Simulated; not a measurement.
**ThAs: one input, then a changed one**

The cell is COD entry 9008741, as deposited and not checked against the literature; nothing was relaxed. The listed cell was then made from it by scaling, straining or moving an atom.

First run: DFT, PBE, all-electron PAW with datasets made for the crystal, scalar-relativistic.

```yaml
crystal:
  lattice:
    - [0.0, 3.0445638878, 3.0445638878]
    - [3.0445638878, 0.0, 3.0445638878]
    - [3.0445638878, 3.0445638878, 0.0]
  atoms:
    - { symbol: Th, position: [0.0, 0.0, 0.0] }
    - { symbol: As, position: [0.5, 0.5, 0.5] }
kpoints:
  mp_grid: { grid: [11, 11, 11] }
scf:
  occupations: { method: fermi_dirac, width: 0.08 }
hamiltonian:
  xc: pbe
  pseudopotentials: { kind: all_electron, datasets: crystal }
output:
  forces: true
  stress: true
  eigenvalues: true
  efg: { contact_densities: true }
```

Result: converged; pressure -3.50 GPa; 10 SCF iterations.

No spin–orbit coupling, which matters for the heavy atoms here.

A second input differs as follows:

```diff
@@ -11,4 +11,6 @@
 scf:
   occupations: { method: fermi_dirac, width: 0.08 }
+  mixing: { algorithm: anderson, beta: 0.005, ndim: 1 }
+  max_iter: 60
 hamiltonian:
   xc: pbe
```

Task: What is wrong with it, and what does the program do?

Result: The fault is mixing far too weak. The run did not converge (60 SCF iterations). The log ends:
```
SCF iter  50: F=—  HF=-780830.579978 eV  |F-HF|=—  |Δ(HF+E_count)|=   6.88e-3  Δρ=5.78e-2  dr2=3.31e0  ethr=1.24e-2  ⟨swp⟩=2.0  Hψ=1549  notcnv=0
SCF iter  51: F=—  HF=-780830.573123 eV  |F-HF|=—  |Δ(HF+E_count)|=   6.85e-3  Δρ=5.76e-2  dr2=3.28e0  ethr=1.23e-2  ⟨swp⟩=2.0  Hψ=1547  notcnv=0
SCF iter  52: F=—  HF=-780830.566297 eV  |F-HF|=—  |Δ(HF+E_count)|=   6.83e-3  Δρ=5.74e-2  dr2=3.26e0  ethr=1.22e-2  ⟨swp⟩=2.0  Hψ=1560  notcnv=0
SCF iter  53: F=—  HF=-780830.559498 eV  |F-HF|=—  |Δ(HF+E_count)|=   6.80e-3  Δρ=5.71e-2  dr2=3.23e0  ethr=1.21e-2  ⟨swp⟩=2.0  Hψ=1553  notcnv=0
SCF iter  54: F=—  HF=-780830.552725 eV  |F-HF|=—  |Δ(HF+E_count)|=   6.77e-3  Δρ=5.69e-2  dr2=3.21e0  ethr=1.20e-2  ⟨swp⟩=2.0  Hψ=1535  notcnv=0
SCF iter  55: F=—  HF=-780830.545981 eV  |F-HF|=—  |Δ(HF+E_count)|=   6.74e-3  Δρ=5.67e-2  dr2=3.18e0  ethr=1.19e-2  ⟨swp⟩=2.0  Hψ=1548  notcnv=0
SCF iter  56: F=—  HF=-780830.539264 eV  |F-HF|=—  |Δ(HF+E_count)|=   6.72e-3  Δρ=5.64e-2  dr2=3.16e0  ethr=1.18e-2  ⟨swp⟩=2.0  Hψ=1539  notcnv=0
SCF iter  57: F=—  HF=-780830.532574 eV  |F-HF|=—  |Δ(HF+E_count)|=   6.69e-3  Δρ=5.62e-2  dr2=3.13e0  ethr=1.17e-2  ⟨swp⟩=2.0  Hψ=1552  notcnv=0
SCF iter  58: F=—  HF=-780830.525913 eV  |F-HF|=—  |Δ(HF+E_count)|=   6.66e-3  Δρ=5.60e-2  dr2=3.11e0  ethr=1.16e-2  ⟨swp⟩=2.0  Hψ=1564  notcnv=0
SCF iter  59: F=—  HF=-780830.519280 eV  |F-HF|=—  |Δ(HF+E_count)|=   6.63e-3  Δρ=5.58e-2  dr2=3.08e0  ethr=1.15e-2  ⟨swp⟩=2.0  Hψ=1557  notcnv=0
SCF iter  60: F=—  HF=-780830.512674 eV  |F-HF|=—  |Δ(HF+E_count)|=   6.61e-3  Δρ=5.55e-2  dr2=3.06e0  ethr=1.14e-2  ⟨swp⟩=2.0  Hψ=1562  notcnv=0
Error: did not converge after 60 iterations: dr2 = 3.06e0 (threshold 6.25e-8), under the density mixer `anderson`; raise `scf.max_iter`, which need not help a stalled SCF, or adjust the mixing (`scf.mixing`) or, under a smearing, its width (`scf.occupations.width`, in either direction: another width is another result); this SCF holds its density and magnetisation to the symmetry operations that it keeps, and cannot end on a state that breaks one of them: if the state sought breaks one, re-run with `crystal.symmetry.detect: false`, without `crystal.symmetry.time_reversal: true`, on a non-collinear deck whose state breaks time reversal, with `crystal.symmetry.time_reversal: false` beside it (there exact exchange or a DFT+U term alone can polarise the run; a magnetic state wants starting moments), where the deck allows it (that run may end on another state, and need not converge either); this run sums exchange and correlation on more points than the dense box has (`basis.xc_grid`), where a deck that converges on the dense box may not converge: try another level (where the key is left out runs that use forces, runs that use the stress, dielectric runs by a finite field, finite-displacement phonons, runs of phonons.displacement_patterns under a GGA or a meta-GGA, phonons by method: dfpt, dielectric runs by the response, runs on support functions, runs on PAW files under a meta-GGA or a hybrid on one, runs at kind: all_electron or under a hybrid on a GGA, runs under a text's formulas of a gradient, and runs on PAW files that evaluate rPW86 or Becke's exchange or LYP's correlation can take a finer level, which can go by the root key accuracy; a number is taken as typed), or, where it is served, `1`, the dense box, on which forces and the stress change with where the atoms sit on the grid; a lower level also moves a field's Born charges, by the response (dielectric, § Limitations, in the input reference) or by a finite field; under a meta-GGA, try another mixer (`scf.mixing.algorithm: broyden`); mind that the stability of the state on which such a run converges can go unchecked at the default of `scf.lower_state_search`; see `basis.xc_grid`, Limitations
```

Timing: of two timed runs behind this (inputs of 2 atoms; 1 unconverged or failed), the shorter lasted 7 s of wall time and the longer 11 s, on one thread of AMD EPYC 9R45 (Zen 5). Launch command: `dft run input.yaml --threads 1 --pin off --max-ram 2048MiB --backend cpu --events-out ev --progress --plain --runs-dir out`. The hosts were shared, and the program was a development build.
